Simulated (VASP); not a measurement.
Li3BrO:

```
Li Br O
1.0
     4.05600    0.00000    0.00000
     0.00000    4.05600    0.00000
     0.00000    0.00000    4.05600
Li Br O
3 1 1
Direct
  0.50000 0.00000 0.00000
  0.00000 0.50000 0.00000
  0.00000 0.00000 0.50000
  0.50000 0.50000 0.50000
  0.00000 0.00000 0.00000
```

* Program: VASP 6.6.1
* Task: relaxation of cell and atoms
* Functional: PBE
* Potentials or basis: VASP PAW PBE potentials, release 64 (Li_sv, Br, O)
* Cutoff: 600 eV
* k mesh: 6 × 6 × 6
* Occupations: gaussian, width 0.02 eV
* Spin: no spin polarisation

At the start: pressure -2.5 GPa; volume 13.35 Å³/atom.

Problem. Where does the relaxation end?

Solution. Over 4 steps the energy falls by 5.9 meV/atom and the volume is 12.62 Å³/atom (-5.4 %); space group Pm-3m (No. 221, to 0.05 Å).

Step by step:
| step | energy change (eV) | largest force (eV/Å) | pressure (GPa) | volume (Å³) |
| --- | --- | --- | --- | --- |
| 1 | 0.0000 | 0.0000 | -2.47 | 66.73 |
| 2 | -0.0229 | 0.0000 | -1.20 | 64.76 |
| 3 | -0.0293 | 0.0000 | -0.17 | 63.32 |
| 4 | -0.0295 | 0.0000 | -0.01 | 63.10 |

Final structure:
```
Li Br O
1.0
     3.98108    0.00000    0.00000
     0.00000    3.98108    0.00000
     0.00000    0.00000    3.98108
Li Br O
3 1 1
Direct
  0.50000 0.00000 0.00000
  0.00000 0.50000 0.00000
  0.00000 0.00000 0.50000
  0.50000 0.50000 0.50000
  0.00000 0.00000 0.00000
```

Caveat: the cutoff is under 1.25 times the usual one of these potentials, so pressure, stress and relaxed cells hold a basis-set (Pulay) error.

Cost: the PBE cell relaxation behind this (5 atoms in its input) needed 21 s on one MPI rank of Intel Xeon 6975P-C (Granite Rapids). Command: `mpirun -np 1 vasp_std > vasp.out`. The host was shared with other jobs.
